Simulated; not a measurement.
ScAs: 15 steps of 1.5 fs from 300 K

Computed with DFT, LDA, all-electron LAPW, scalar-relativistic.

Command: `dft run input.yaml --threads 2 --pin off --max-ram 4096MiB --backend cpu --events-out ev --progress --plain --runs-dir out` The run took 9.2 min on 2 threads of Arm Neoverse V2 (shared host), peak memory 0.58 GiB.

```yaml
crystal:
  lattice:
    - [0.0, 5.464, 5.464]
    - [2.732, 0.0, 2.732]
    - [2.732, 2.732, 0.0]
  atoms:
    - { symbol: Sc, position: [0.0, 0.0, 0.0] }
    - { symbol: Sc, position: [0.5, 0.0, 0.0] }
    - { symbol: As, position: [0.25, 0.5, 0.5] }
    - { symbol: As, position: [0.75, 0.5, 0.5] }
kpoints:
  mp_grid: { grid: [3, 6, 6] }
scf:
  occupations: { method: fermi_dirac, width: 0.08 }
hamiltonian:
  xc: lda
  pseudopotentials: { kind: all_electron, lapw: { basis_error: 0.001 } }
output:
  forces: true
  stress: true
md:
  timestep: 1.5
  n_steps: 15
  ensemble: nve
  temperature: 300
  initial_velocities: maxwell_boltzmann
  seed: 609718
```

The cell comes from COD entry 1527138, which wasn't checked; take it as a given geometry.

Each frame lists Cartesian positions (Å) and forces (eV/Å). Free energies count from the first step, -164386.6444 eV.

Step 0 (t = 0.0 fs): E = 0.0 meV, T = 300 K, conserved energy 0.0 meV

```
Sc    0.0000    0.0000    0.0000     0.000   0.000   0.000
Sc    0.0000    2.7320    2.7320     0.000   0.000   0.000
As    2.7320    2.7320    2.7320     0.000   0.000   0.000
As    2.7320    5.4640    5.4640     0.000   0.000   0.000
```

Step 1 (t = 1.5 fs): E = +0.4 meV, T = 299 K, conserved energy 0.0 meV

```
Sc   -0.0058    0.0031   -0.0029     0.048  -0.028   0.003
Sc    0.0037    2.7273    2.7326    -0.030   0.042   0.017
As    2.7330    2.7337    2.7305    -0.013  -0.014   0.006
As    2.7323    5.4633    5.4668    -0.005   0.000  -0.027
```

Step 2 (t = 3.0 fs): E = +1.6 meV, T = 296 K, conserved energy 0.0 meV

```
Sc   -0.0116    0.0062   -0.0058     0.097  -0.055   0.007
Sc    0.0073    2.7225    2.7332    -0.059   0.085   0.034
As    2.7339    2.7354    2.7291    -0.027  -0.029   0.013
As    2.7326    5.4626    5.4697    -0.010  -0.001  -0.054
```

Step 3 (t = 4.5 fs): E = +3.6 meV, T = 291 K, conserved energy 0.0 meV

```
Sc   -0.0173    0.0092   -0.0088     0.145  -0.082   0.011
Sc    0.0109    2.7179    2.7338    -0.088   0.127   0.050
As    2.7349    2.7371    2.7276    -0.041  -0.044   0.019
As    2.7329    5.4619    5.4725    -0.015  -0.001  -0.081
```

Step 4 (t = 6.0 fs): E = +6.3 meV, T = 284 K, conserved energy 0.0 meV

```
Sc   -0.0230    0.0122   -0.0117     0.192  -0.108   0.016
Sc    0.0145    2.7133    2.7345    -0.117   0.170   0.067
As    2.7358    2.7387    2.7262    -0.056  -0.060   0.025
As    2.7332    5.4612    5.4753    -0.019  -0.001  -0.108
```

Step 5 (t = 7.5 fs): E = +9.7 meV, T = 275 K, conserved energy 0.0 meV

```
Sc   -0.0286    0.0152   -0.0146     0.239  -0.134   0.021
Sc    0.0180    2.7087    2.7352    -0.145   0.211   0.082
As    2.7368    2.7404    2.7248    -0.071  -0.076   0.031
As    2.7335    5.4605    5.4781    -0.023  -0.002  -0.135
```

Step 6 (t = 9.0 fs):

```
Sc   -0.0340    0.0181   -0.0175
Sc    0.0215    2.7043    2.7359
As    2.7377    2.7420    2.7233
As    2.7338    5.4598    5.4808
```

Step 7 (t = 10.5 fs): E = +18.5 meV, T = 252 K, conserved energy 0.0 meV

```
Sc   -0.0393    0.0209   -0.0203     0.329  -0.182   0.034
Sc    0.0248    2.7000    2.7367    -0.199   0.293   0.111
As    2.7386    2.7436    2.7219    -0.101  -0.109   0.044
As    2.7341    5.4591    5.4835    -0.028  -0.002  -0.188
```

Step 8 (t = 12.0 fs): E = +23.7 meV, T = 239 K, conserved energy 0.0 meV

```
Sc   -0.0445    0.0236   -0.0232     0.372  -0.204   0.041
Sc    0.0281    2.6958    2.7375    -0.225   0.332   0.123
As    2.7394    2.7452    2.7205    -0.117  -0.125   0.050
As    2.7344    5.4584    5.4861    -0.031  -0.002  -0.215
```

Step 9 (t = 13.5 fs): E = +29.4 meV, T = 224 K, conserved energy 0.0 meV

```
Sc   -0.0495    0.0263   -0.0260     0.414  -0.226   0.049
Sc    0.0312    2.6918    2.7384    -0.249   0.370   0.135
As    2.7403    2.7467    2.7191    -0.132  -0.142   0.056
As    2.7347    5.4576    5.4887    -0.033  -0.002  -0.241
```

Step 10 (t = 15.0 fs): E = +35.4 meV, T = 209 K, conserved energy 0.0 meV

```
Sc   -0.0543    0.0288   -0.0289     0.454  -0.246   0.058
Sc    0.0343    2.6880    2.7393    -0.272   0.406   0.146
As    2.7410    2.7482    2.7177    -0.147  -0.158   0.063
As    2.7349    5.4569    5.4912    -0.034  -0.002  -0.266
```

Step 11 (t = 16.5 fs): E = +41.7 meV, T = 193 K, conserved energy 0.0 meV

```
Sc   -0.0588    0.0312   -0.0317     0.492  -0.265   0.068
Sc    0.0372    2.6843    2.7404    -0.295   0.441   0.155
As    2.7418    2.7497    2.7164    -0.162  -0.175   0.069
As    2.7352    5.4562    5.4936    -0.036  -0.002  -0.291
```

Step 12 (t = 18.0 fs): E = +48.1 meV, T = 176 K, conserved energy 0.0 meV

```
Sc   -0.0631    0.0335   -0.0344     0.527  -0.282   0.078
Sc    0.0400    2.6809    2.7415    -0.315   0.474   0.163
As    2.7425    2.7511    2.7150    -0.176  -0.190   0.075
As    2.7354    5.4555    5.4959    -0.036  -0.001  -0.316
```

Step 13 (t = 19.5 fs): E = +54.7 meV, T = 159 K, conserved energy +0.1 meV

```
Sc   -0.0672    0.0356   -0.0371     0.561  -0.298   0.089
Sc    0.0426    2.6777    2.7426    -0.334   0.505   0.169
As    2.7431    2.7524    2.7137    -0.189  -0.206   0.081
As    2.7357    5.4548    5.4982    -0.037  -0.001  -0.339
```

Step 14 (t = 21.0 fs): E = +61.2 meV, T = 143 K, conserved energy +0.1 meV

```
Sc   -0.0710    0.0376   -0.0398     0.592  -0.313   0.101
Sc    0.0450    2.6748    2.7439    -0.352   0.533   0.175
As    2.7437    2.7537    2.7124    -0.202  -0.220   0.087
As    2.7359    5.4541    5.5003    -0.038   0.000  -0.362
```

Step 15 (t = 22.5 fs): E = +67.5 meV, T = 126 K, conserved energy +0.1 meV

```
Sc   -0.0745    0.0394   -0.0424     0.620  -0.326   0.113
Sc    0.0473    2.6721    2.7452    -0.368   0.559   0.178
As    2.7442    2.7549    2.7112    -0.214  -0.234   0.093
As    2.7361    5.4534    5.5024    -0.038   0.001  -0.384
```

(1) Give the energy and forces of step 6.

(2) What is the mean temperature over the last 8 frames?

## Answers

(1) E = +13.8 meV, T = 264 K, conserved energy 0.0 meV
```
Sc   -0.0340    0.0181   -0.0175     0.284  -0.158   0.027
Sc    0.0215    2.7043    2.7359    -0.172   0.253   0.097
As    2.7377    2.7420    2.7233    -0.086  -0.092   0.038
As    2.7338    5.4598    5.4808    -0.026  -0.002  -0.162
```

(2) 184 K; so short a run of so small a cell isn't equilibrated.
